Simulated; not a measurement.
ScAg: strain energy, fitted

ScAg, Pm-3m, a = 3.437 Å. The structure is a COD entry; whether it is the stable form wasn't checked. The program: PBE, PAW, 420 eV, Γ-centred 12×12×12 mesh on 2 atoms, Gaussian smearing 0.10 eV; no spin polarisation. Series: biaxial strain in the a-b plane, c and atoms relaxed; x is the strain in per cent. y is the free energy over the unstrained cell, V0 = 20.302 Å³/atom.

```tsv
x (%)	y (meV/atom)
-4.5	21.69
-3.0	11.29
-1.5	?
0.0	0.00
1.5	3.12
3.0	11.46
4.5	23.65
```

Fit y = c2 x² + c3 x³ to the other rows, turn c2 into a modulus, and predict the missing energy.

Least squares on the rows shown. y = 1.1445 x² + 0.010236 x³. In eV per unit strain² c2 is 11.45; M is the biaxial modulus (E = M V0 ε²): 11.45 × 160.2 / (20.302) = 90 GPa. With a term in x⁴ added, the coefficient of x² becomes 1.381, 21 % more, which shows how far this figure hangs on the form. At x = -1.5 the fit asked for gives 2.54 meV/atom. The run gave 3.22 meV/atom, so the fit is 0.68 meV/atom too low, within the rms miss on the fitted rows (0.79 meV/atom).

Wall time of the runs with 2 atoms in the input, where recorded: PBE single point, 2.9 s; PBE cell relaxation (6 runs), 26 to 40 s each. They ran on one thread (processor not recorded). The times give a sense of scale, and aren't a controlled comparison. The program was a development build.
